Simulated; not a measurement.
Crystal: InGaP2.

```
In Ga P
1.0
     2.02737    1.17050    6.63434
    -2.02737    1.17050    6.63434
     0.00000   -2.34101    6.63434
In Ga P
1 1 2
Direct
  0.49975 0.49975 0.49975
  0.99978 0.99978 0.99978
  0.37004 0.37004 0.37004
  0.88043 0.88043 0.88043
```

The cell comes from a database or a generator and needn't be the stable form of this composition.

| Item | Value |
| --- | --- |
| Program | unnamed code |
| Task | relaxation of cell and atoms |
| Functional | PBEsol |
| Potentials or basis | built-in PAW |
| Cutoff | 420 eV (not typed: the program's choice for these potentials) |
| k mesh | 8 × 8 × 8 |
| Occupations | fermi-dirac, width 0.05 eV |
| Spin | no spin polarisation |

At the start: volume 23.62 Å³/atom.

Problem. How do energy, volume and symmetry change on relaxing?

Solution. It ends after 5 steps and the volume is 22.72 Å³/atom (-3.8 %); space group R3m (No. 160, to 0.05 Å).

Step by step:
```
step  energy change (eV)  largest force (eV/Å)  volume (Å³)
   1              0.0000                0.0560        94.46
   2             -0.0294                0.1723        90.88
   3             -0.0312                0.0394        90.82
   4             -0.0313                0.0008        90.87
   5             -0.0306                0.0009        90.87
```

Final structure:
```yaml
crystal:
  lattice:
    - [1.99960, 1.15447, 6.56077]
    - [-1.99960, 1.15447, 6.56077]
    - [0.00000, -2.30894, 6.56077]
  atoms:
    - { symbol: In, position: [0.49930, 0.49930, 0.49930] }
    - { symbol: Ga, position: [0.99994, 0.99994, 0.99994] }
    - { symbol: P, position: [0.37013, 0.37013, 0.37013] }
    - { symbol: P, position: [0.88063, 0.88063, 0.88063] }
```

Caveat: the plane-wave basis is chosen anew once the cell has moved, so the energies of steps on either side of that aren't comparable; spin-orbit coupling is left out, which moves the levels of the heavy elements; the PAW data sets come from PBE, with cores solved anew for the run's functional, which leaves a small shift of forces and pressure.

Time and hardware: the PBEsol cell relaxation behind this (4 atoms in its input) needed 37 s (wall time) on 2 threads of Intel Xeon Platinum 8259CL (Skylake/Cascade Lake), with a peak memory of 0.53 GiB. Command: `dft run input.yaml --threads 2 --pin off --max-ram 5632MiB --backend cpu --events-out ev --progress --plain --runs-dir out`. The host was shared, and the program was a development build.
